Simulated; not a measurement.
**Property card for ScF₃**

Method: DFT r2SCAN, scalar-relativistic, plane waves, PAW.

Plane waves to 500 eV, a k mesh through Γ of 6×6×6 on the computed 4-atom cell and Gaussian smearing (0.02 eV); no spin polarisation.

The structure is relaxed at this level of theory with its symmetry kept. Whether it is the stable form of this composition wasn't checked.

```
Sc F
1.0
     2.85028    1.64561    2.32697
    -2.85028    1.64561    2.32697
     0.00000   -3.29122    2.32697
Sc F
1 3
Cartesian
  0.0000 0.0000 0.0000
  1.4243 -2.4670 3.4905
  1.4243 2.4670 3.4905
  -2.8486 0.0000 3.4905
```

(1) Generalised Kohn–Sham band gap?

(2) Löwdin character of the top 1 eV of the valence band?

(3) Löwdin character of the lowest 1 eV of the conduction band?

(4) Electron masses at the edge by Cartesian direction of the computed cell, whose vectors are (2.850, 1.646, 2.327), (-2.850, 1.646, 2.327), (0.000, -3.291, 2.327) Å (m_e; degenerate bands sorted by energy; no spin-orbit coupling)?

(5) Hole masses at the edge by Cartesian direction of the computed cell, whose vectors are (2.850, 1.646, 2.327), (-2.850, 1.646, 2.327), (0.000, -3.291, 2.327) Å (m_e; degenerate bands sorted by energy; no spin-orbit coupling)?

(6) Bulk modulus?

(7) Its pressure derivative?

(8) Bader charges (e)?

## Answers

(1) 6.98 eV, indirect from T to Γ.

(2) F 2p 98 %.

(3) Sc 3d 91 %.

(4) x: 2.0, 2.1, 1.1; y: 2.7, 1.4, 1.3; z: 1.7, 1.7, 1.4.

(5) x: 6.2, 3.5, 2.3; y: 7.4, 2.8, 2.6; z: 4.7, 3.1, 2.9.

(6) 98 GPa.

(7) 4.4.

(8) Sc (1 in the cell) 2.29, F (3 in the cell) -0.76.

Timing: 7 of the runs behind this (inputs of 4 atoms) took 13 to 72 s of wall time each (median 24 s), on one thread of Arm Neoverse V1. Of these: r2SCAN fixed-volume relaxation (4 runs), 22 to 27 s each; r2SCAN cell relaxation, 45 s; r2SCAN single point, 72 s. The times give a sense of scale, and aren't a controlled comparison. The hosts were shared, so the times are rough. The program was a development build.
